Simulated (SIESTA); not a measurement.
**P2W under changes of volume**

One of the cells (14.601 Å³/atom); the others are scaled copies at fixed shape and fractional positions:

```xyz
6
Lattice="4.2500 -1.5840 0.0000 4.2500 1.5840 0.0000 -3.6613 0.0000 6.5066" Properties=species:S:1:pos:R:3 pbc="T T T"
W    -1.2420    0.0000    4.5969
W     6.0807    0.0000    1.9097
P     1.2017    0.0000    3.9248
P     3.6370    0.0000    2.5818
P     3.7539    0.0000    6.3498
P     1.0848    0.0000    0.1568
```

- Program: SIESTA 5.4.2
- Functional: LDA
- Potentials or basis: PseudoDojo 0.4 standard (LDA files)
- Basis: DZP (energy shift 0.003 Ry; two zetas on semicore shells)
- Grid cutoff: 800 Ry
- Energy shift: 0.003 Ry
- k mesh: 7 × 7 × 3
- Occupations: fermi-dirac, width 0.05 eV
- Spin: no spin polarisation

| volume (Å³/atom) | energy over the lowest point (meV/atom) | pressure (GPa) | largest force (eV/Å) |
| --- | --- | --- | --- |
| 13.725 | 20.92 | 11.1 | 0.538 |
| 14.017 | ? | ? | ? |
| 14.309 | 0.00 | 0.8 | 0.274 |
| 14.601 | 2.59 | -3.5 | 0.210 |
| 14.893 | 12.71 | -7.4 | 0.219 |
| 15.185 | 29.54 | -10.9 | 0.252 |
| 15.477 | 52.41 | -14.0 | 0.295 |

Task: What does the run at 14.017 Å³/atom give?

Result: Energy over the lowest point 5.78 meV/atom; pressure 5.7 GPa; largest force 0.399 eV/Å.

Worked out: A Birch-Murnaghan fit of order 3 (a polynomial in V^(-2/3)) to the other rows has its minimum at 14.36 Å³/atom with B0 = V·E''(V) = 222 GPa and B' = 4.4 at fixed shape and positions, which overstates the stiffness. It gives 5.78 meV/atom at 14.017 Å³/atom, against the run's 5.78, and -dE/dV = 5.6 GPa, against 5.7.

Energies are extrapolated to zero smearing.

Caveats: short orbitals over semicore shells can move pressures by several GPa; the basis of atomic orbitals isn't converged, which shifts pressures, moduli and gaps.

Time and hardware: 7 timed runs behind this (LDA single point; inputs of 6 atoms) needed 2.4 to 3 min of wall time each (median 2.8 min), on one thread of Arm Neoverse V2. Launch command of the longest: `siesta P2W.fdf > P2W.out 2>&1`. The hosts were shared, so the times are rough.
